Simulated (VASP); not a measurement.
Runs of VASP 6.6.1 on Al2HgS4. Symmetry: I-4, No. 82, tetragonal system. Conventional cell: a = 5.488 Å, b = 5.488 Å, c = 10.260 Å, α = 90.00°, β = 90.00°, γ = 90.00°. Hg (site symmetry -4) is surrounded by 4 S at 2.52 Å. S (site symmetry 1) has 2 Al at 2.27 to 2.33 Å and 1 Hg at 2.52 Å as nearest neighbours. Around Al (site symmetry -4) lie 4 S at 2.33 Å. Around Al (site symmetry -4) lie 4 S at 2.27 Å. 

```tsv
task	level	cell	smearing	other keys	gap on the mesh (eV)	pressure (GPa)	largest force (eV/Å)
single point	RPBE	as given	gaussian 0.1 eV	-	2.37	2.8	(a)
single point	PBE	atoms moved at random, drawn with an rms of 0.05 Å	fermi-dirac 0.05 eV	-	2.16	0.8	1.34
single point	PBE	as given	fermi-dirac 0.05 eV	-	2.25	(b)	0.76
electrostatic potential	PBE+D2	as given	fermi-dirac 0.1 eV	AMIX = 0.2; BMIX = 0.0001; AMIX_MAG = 0.8; BMIX_MAG = 0.0001	2.25	-2.0	0.76
```

Alike in all rows: potentials or basis VASP PAW PBE potentials, release 64 (Hg, S, Al); no spin polarisation; k mesh 7 × 7 × 7; cutoff (eV) 520.

Fill in the values left out.

(a) 0.79; (b) 0.9.

Caveats: spin-orbit coupling is left out, which moves the levels of the heavy elements; an odd mesh through Γ misses points on the zone boundary, where band edges often lie; the PAW data sets were made with another functional, which shifts forces and pressure a little (some runs).

A k mesh can miss the band edges, and the runs leave out spin-orbit coupling on Hg.

Run times: 4 timed runs behind this (inputs of 7 atoms) took 2.6 to 24 min of wall time each, on one MPI rank of Intel Xeon 6975P-C (Granite Rapids) or Intel Xeon Platinum 8259CL (Skylake/Cascade Lake). Among them: RPBE single point, 2.6 min; PBE single point (2 runs), 5.7 to 24 min each. Launch command of the longest: `mpirun -np 1 vasp_std > vasp.out`. Each time covers all that its run computed. The hosts were shared with other jobs.
